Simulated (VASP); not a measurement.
# GeS2 (I-42d) in VASP: reference runs

How does GeS2 come out in PBE? The cell is run as given.

Everything below comes from runs of VASP 6.6.1. Logs are shortened: lines on timing, memory, paths and dates and some standing lists are left out, and cuts for length are marked.

### 1 The structure

It takes space group I-42d (No. 122, tetragonal). The conventional cell has a = 5.683 Å, b = 5.683 Å, c = 8.972 Å, α = 90.00°, β = 90.00°, γ = 90.00°. Around Ge (site symmetry -4) lie 4 S at 2.23 Å. Around S (site symmetry 2) lie 2 Ge at 2.23 Å.

Measurements of this composition are mostly on another form, of space group No. 14.

### 2 Single point, PBE

Input file INCAR:

```
SYSTEM = GeS2
  PREC = Accurate
  ENCUT = 520
  EDIFF = 1E-7
  ISMEAR = -1
  SIGMA = 0.05
  LREAL = .FALSE.
  LASPH = .TRUE.
  NELM = 80
  ALGO = Normal
  ISIF = 2
  LWAVE = .FALSE.
  LCHARG = .TRUE.
  GGA = PE
  LELF = .TRUE.
  LVHAR = .TRUE.
  NBANDS = 35
```

Input file KPOINTS:

```
regular mesh
0
G
  7 7 7
  0 0 0
```

Input file POSCAR:

```
GeS2
1.0
   -2.8416922433      2.8416922433      4.4859281217
    2.8416922433     -2.8416922433      4.4859281217
    2.8416922433      2.8416922433     -4.4859281217
Ge S
2 4
Direct
    0.7500000000      0.2500000000      0.5000000000
    0.0000000000      0.0000000000      0.0000000000
    0.8750000000      0.3529293700      0.9779293700
    0.1029293700      0.1250000000      0.4779293700
    0.3750000000      0.8970706300      0.0220706300
    0.6470706300      0.6250000000      0.5220706300
```

Potentials or basis: VASP PAW PBE potentials, release 64 (Ge_d, S).

Command:

```bash
$ cat potpaw_PBE.64/Ge_d/POTCAR potpaw_PBE.64/S/POTCAR > POTCAR
$ mpirun -np 1 vasp_std > vasp.out
```

OUTCAR:

```text
SYSTEM = GeS2
   PREC = Accurate
   ENCUT = 520
   EDIFF = 1E-7
   ISMEAR = -1
   LREAL = .FALSE.
   LASPH = .TRUE.
   NELM = 80
   ISIF = 2
   GGA = PE

 ion  position               nearest neighbor table
   1  0.750  0.250  0.500-   4 2.23   3 2.23   5 2.23   6 2.23
   2  0.000  0.000  0.000-   3 2.23   4 2.23   5 2.23   6 2.23
   3  0.875  0.353  0.978-   2 2.23   1 2.23
   4  0.103  0.125  0.478-   1 2.23   2 2.23
   5  0.375  0.897  0.022-   1 2.23   2 2.23
   6  0.647  0.625  0.522-   1 2.23   2 2.23

  LATTYP: Found a body centered tetragonal cell.
 ALAT       =     5.6833844866
 C/A-ratio  =     1.5786115236

  Lattice vectors:

 A1 = (  -2.8416922433,   2.8416922433,   4.4859281217)
 A2 = (   2.8416922433,  -2.8416922433,   4.4859281217)
 A3 = (   2.8416922433,   2.8416922433,  -4.4859281217)

Analysis of symmetry for initial positions (statically):
=====================================================================
 Subroutine PRICEL returns:
 Original cell was already a primitive cell.

 Routine SETGRP: Setting up the symmetry group for a
 body centered tetragonal supercell.

 Subroutine GETGRP returns: Found  8 space group operations
 (whereof  4 operations were pure point group operations)
 out of a pool of 16 trial point group operations.

The static configuration has the point symmetry S_4 .
 The point group associated with its full space group is D_2d.

Analysis of symmetry for dynamics (positions and initial velocities):
=====================================================================
 Subroutine PRICEL returns:
 Original cell was already a primitive cell.

 Routine SETGRP: Setting up the symmetry group for a
 body centered tetragonal supercell.

 Subroutine GETGRP returns: Found  8 space group operations
 (whereof  4 operations were pure point group operations)
 out of a pool of 16 trial point group operations.

The dynamic configuration has the point symmetry S_4 .
 The point group associated with its full space group is D_2d.

 Subroutine INISYM returns: Found  8 space group operations
 (whereof  4 operations are pure point group operations),
 and found     1 'primitive' translations

----------------------------------------------------------------------------------------

                                     Primitive cell

  volume of cell :     144.8993

  direct lattice vectors                    reciprocal lattice vectors
    -2.841692243  2.841692243  4.485928122     0.000000000  0.175951496  0.111459655
     2.841692243 -2.841692243  4.485928122     0.175951496  0.000000000  0.111459655
     2.841692243  2.841692243 -4.485928122     0.175951496  0.175951496  0.000000000

  length of vectors
     6.022788451  6.022788451  6.022788451     0.208283901  0.208283901  0.248832991

  position of ions in fractional coordinates (direct lattice)
     0.750000000  0.250000000  0.500000000
     0.000000000  0.000000000  0.000000000
     0.875000000  0.352929370  0.977929370
     0.102929370  0.125000000  0.477929370
     0.375000000  0.897070630  0.022070630
     0.647070630  0.625000000  0.522070630

  ion indices of the primitive-cell ions
   primitive index   ion index
                 1           1
                 2           2
                 3           3
                 4           4
                 5           5
                 6           6

----------------------------------------------------------------------------------------

 KPOINTS: regular mesh

Automatic generation of k-mesh.
 Grid dimensions read from file:
 generate k-points for:    7    7    7

 Generating k-lattice:

  Cartesian coordinates                     Fractional coordinates (reciprocal lattice)
     0.000000000  0.025135928  0.015922808     0.142857143  0.000000000  0.000000000
     0.025135928  0.000000000  0.015922808     0.000000000  0.142857143  0.000000000
     0.025135928  0.025135928  0.000000000     0.000000000  0.000000000  0.142857143

  Length of vectors
     0.029754843  0.029754843  0.035547570

  Shift w.r.t. Gamma in fractional coordinates (k-lattice)
     0.000000000  0.000000000  0.000000000

 Subroutine IBZKPT returns following result:
 ===========================================

 Found     40 irreducible k-points:

 Following reciprocal coordinates:
            Coordinates               Weight
  0.000000  0.000000  0.000000      1.000000
  0.142857  0.000000  0.000000      8.000000
  0.285714  0.000000  0.000000      8.000000
  0.428571 -0.000000  0.000000      8.000000
  0.142857  0.142857  0.000000      8.000000
  0.285714  0.142857 -0.000000     16.000000
[... 16 lines left out ...]
 -0.142857  0.285714  0.142857      8.000000
 -0.428571  0.428571  0.142857      8.000000
 [... further k-points ...]
   k-points           NKPTS =     40   k-points in BZ     NKDIM =     40   number of bands    NBANDS=     35
   number of dos      NEDOS =    301   number of ions     NIONS =      6
   total plane-waves  NPLWV = 110592
   dimension x,y,z NGX =    48 NGY =   48 NGZ =   48
   dimension x,y,z NGXF=    96 NGYF=   96 NGZF=   96
   ions per type =               2   4
   NGX,Y,Z   is equivalent  to a cutoff of  13.25, 13.25, 13.25 a.u.
   NGXF,Y,Z  is equivalent  to a cutoff of  26.50, 26.50, 26.50 a.u.
 SYSTEM =  GeS2
   PREC   = accura    normal or accurate (medium, high low for compatibility)
   ISTART =      0    job   : 0-new  1-cont  2-samecut
   ICHARG =      2    charge: 1-file 2-atom 10-const
   ISPIN  =      1    spin polarized calculation?
   LNONCOLLINEAR =      F non collinear calculations
   LSORBIT =      F    spin-orbit coupling
   LASPH  =      T    aspherical Exc in radial PAW
   ENCUT  =  520.0 eV  38.22 Ry    6.18 a.u.  11.20 11.20 11.20*2*pi/ulx,y,z
   NELM   =     80;   NELMIN=  2; NELMDL= -5     # of ELM steps
   EDIFF  = 0.1E-06   stopping-criterion for ELM
   LREAL  =      F    real-space projection
   EDIFFG = 0.1E-05   stopping-criterion for IOM
   NSW    =      0    number of steps for IOM
   IBRION =     -1    ionic relax: 0-MD 1-quasi-New 2-CG
   NFREE  =      0    steps in history (QN), initial steepest desc. (CG)
   ISIF   =      2    stress and relaxation
   ISYM   =      2    0-nonsym 1-usesym 2-fastsym
   POTIM  = 0.5000    time-step for ionic-motion
   TEBEG  =    0.0;   TEEND  =   0.0 temperature during run
   PSTRESS=    0.0 pullay stress
   NELECT =      52.0000    total number of electrons
   NUPDOWN=      -1.0000    fix difference up-down
   EMIN   =  10.00;   EMAX   =-10.00  energy-range for DOS
   EFERMI =   0.00;   METHOD = LEGACY
   ISMEAR =    -1;   SIGMA  =   0.05  broadening in eV -4-tet -1-fermi 0-gaus
   EFERMI_NEDOS =   21; number of points for ismear=-14 and -15
   IALGO  =     38    algorithm
   IMIX   =      4    mixing-type and parameters
     AMIX     =   0.40;   BMIX     =  1.00
     AMIX_MAG =   1.60;   BMIX_MAG =  1.00
  volume/ion in A,a.u.               =      24.15       162.97
  Fermi-wavevector in a.u.,A,eV,Ry     =   1.163377  2.198464 18.414752  1.353446
  Thomas-Fermi vector in A             =   2.299927
   LORBIT       =      0    0 simple, 1 ext, 2 COOP (PROOUT), +10 PAW based schemes
   GGA     = PE    functional components
   LHFCALC =     F    Hartree Fock is set to
   AEXX    =    0.0000 exact exchange contribution
   IVDW    =     0    specifies the selected vdW correction
   LEPSILON=     F    determine dielectric tensor
   LRPA    =     F    only Hartree local field effects (RPA)
 non-spin polarized calculation
  energy-cutoff  :      520.00
  volume of cell :      144.90
 maximum number of plane-waves:      3924
 NGX is ok and might be reduce to    48
   NGX = 23   NGY = 23   NGZ = 23

 number of electron      51.9999980 magnetization

 Free energy of the ion-electron system (eV)
  ---------------------------------------------------
  ext. energy  EPLUGINS =         0.00000000
  ---------------------------------------------------
  free energy    TOTEN  =       -27.39117965 eV

  energy without entropy =      -27.39117965  energy(sigma->0) =      -27.39117965

 E-fermi :   3.1960     XC(G=0):  -8.8390

 val. band max:        2.1861142894   @ k =   0.0000   0.0000   0.0000
 cond. band min:       4.8168907580   @ k =  -0.4286   0.4286   0.4286
 fundamental gap:      2.6307764686
 Fermi energy:         3.1959942979

 k-point     1 :       0.0000    0.0000    0.0000
  band No.  band energies     occupation
      1     -22.1841      2.00000
      2     -22.1716      2.00000
      3     -22.1716      2.00000
      4     -22.1648      2.00000
      5     -22.1503      2.00000
      6     -22.1503      2.00000
[... 27 lines left out ...]
     34       9.7725      0.00000
     35       9.7725      0.00000

 k-point     2 :       0.1429    0.0000    0.0000
  band No.  band energies     occupation
      1     -22.1837      2.00000
      2     -22.1719      2.00000
      3     -22.1716      2.00000
      4     -22.1646      2.00000
      5     -22.1513      2.00000
      6     -22.1500      2.00000
[... 27 lines left out ...]
     34       9.7450      0.00000
     35      10.1317      0.00000

 k-point     3 :       0.2857    0.0000    0.0000
  band No.  band energies     occupation
      1     -22.1825      2.00000
      2     -22.1730      2.00000
      3     -22.1714      2.00000
      4     -22.1633      2.00000
      5     -22.1539      2.00000
      6     -22.1493      2.00000
[... 27 lines left out ...]
     34       9.5164      0.00000
     35      10.1979      0.00000

 k-point     4 :       0.4286   -0.0000    0.0000
  band No.  band energies     occupation
      1     -22.1813      2.00000
      2     -22.1743      2.00000
      3     -22.1712      2.00000
      4     -22.1608      2.00000
      5     -22.1573      2.00000
      6     -22.1488      2.00000
[... 27 lines left out ...]
     34       9.1030      0.00000
     35      10.3914      0.00000

 k-point     5 :       0.1429    0.1429    0.0000
  band No.  band energies     occupation
      1     -22.1828      2.00000
      2     -22.1731      2.00000
      3     -22.1709      2.00000
      4     -22.1648      2.00000
      5     -22.1508      2.00000
      6     -22.1507      2.00000
[... 638 lines left out ...]
 k-point    22 :      -0.2857    0.2857    0.1429
  band No.  band energies     occupation
      1     -22.1820      2.00000
      2     -22.1743      2.00000
      3     -22.1696      2.00000
      4     -22.1600      2.00000
      5     -22.1582      2.00000
      6     -22.1501      2.00000
[... 27 lines left out ...]
     34       9.6063      0.00000
     35      10.2280      0.00000

 k-point    23 :      -0.1429    0.2857    0.1429
  band No.  band energies     occupation
      1     -22.1821      2.00000
      2     -22.1729      2.00000
      3     -22.1716      2.00000
      4     -22.1598      2.00000
      5     -22.1585      2.00000
      6     -22.1490      2.00000
[... 27 lines left out ...]
     34       9.6705      0.00000
     35      10.3113      0.00000

 k-point    24 :      -0.4286    0.4286    0.1429
  band No.  band energies     occupation
      1     -22.1799      2.00000
      2     -22.1771      2.00000
      3     -22.1665      2.00000
      4     -22.1629      2.00000
      5     -22.1559      2.00000
      6     -22.1525      2.00000
[... 27 lines left out ...]
     34       9.4388      0.00000
     35      10.0842      0.00000

 [... further k-points ...]

------------------------ aborting loop because EDIFF is reached ----------------------------------------

  FORCE on cell =-STRESS in cart. coord.  units (eV):
  Direction    XX          YY          ZZ          XY          YZ          ZX
  --------------------------------------------------------------------------------------
  -------------------------------------------------------------------------------------
  Total        2.2421084      2.2421084      1.8633964      0.0000000      0.0000000      0.0000000
  in kB       24.7913856     24.7913856     20.6039010      0.0000000      0.0000000      0.0000000
  external PRESSURE =      23.3955574 kB  Pullay stress =       0.0000000 kB

 VOLUME and BASIS-vectors are now :
 -----------------------------------------------------------------------------
  energy-cutoff  :      520.00
  volume of cell :      144.90
      direct lattice vectors                 reciprocal lattice vectors
    -2.841692243  2.841692243  4.485928122     0.000000000  0.175951496  0.111459655
     2.841692243 -2.841692243  4.485928122     0.175951496  0.000000000  0.111459655
     2.841692243  2.841692243 -4.485928122     0.175951496  0.175951496  0.000000000

 POSITION                                       TOTAL-FORCE (eV/Angst)
 -----------------------------------------------------------------------------------
     -0.00000      2.84169      2.24296        -0.000000     -0.000000      0.000000
      0.00000      0.00000      0.00000        -0.000000      0.000000      0.000000
      1.29541      4.26254      1.12148         0.277708      0.000000      0.000000
      1.42085      1.29541     -1.12148        -0.000000      0.277708      0.000000
      1.54628     -1.42085      5.60741        -0.277708     -0.000000     -0.000000
      1.42085      1.54628      3.36445        -0.000000     -0.277708     -0.000000
 -----------------------------------------------------------------------------------
    total drift:                               -0.000005     -0.000005     -0.000005

  FREE ENERGIE OF THE ION-ELECTRON SYSTEM (eV)
  ---------------------------------------------------
  free  energy   TOTEN  =       -27.3911796505 eV

  energy  without entropy=      -27.3911796504  energy(sigma->0) =      -27.39117965
```

Wall time 3.7 min (1 thread of Intel Xeon Platinum 8488C (Sapphire Rapids), shared host); peak memory 0.4 GiB.

Results:

| Quantity | Value |
| --- | --- |
| Free energy | -27.3912 eV |
| Pressure | 2.3 GPa |
| Largest force | 0.278 eV/Å |
| Band gap on the k mesh | 2.63 eV, indirect (least direct gap 2.77 eV) |

Forces on the atoms (eV/Å):
```
Ge   0.000  0.000  0.000
Ge   0.000  0.000  0.000
S    0.278  0.000  0.000
S    0.000  0.278  0.000
S   -0.278  0.000  0.000
S    0.000 -0.278  0.000
```

Caveat: an odd mesh through Γ misses points on the zone boundary, where band edges often lie.
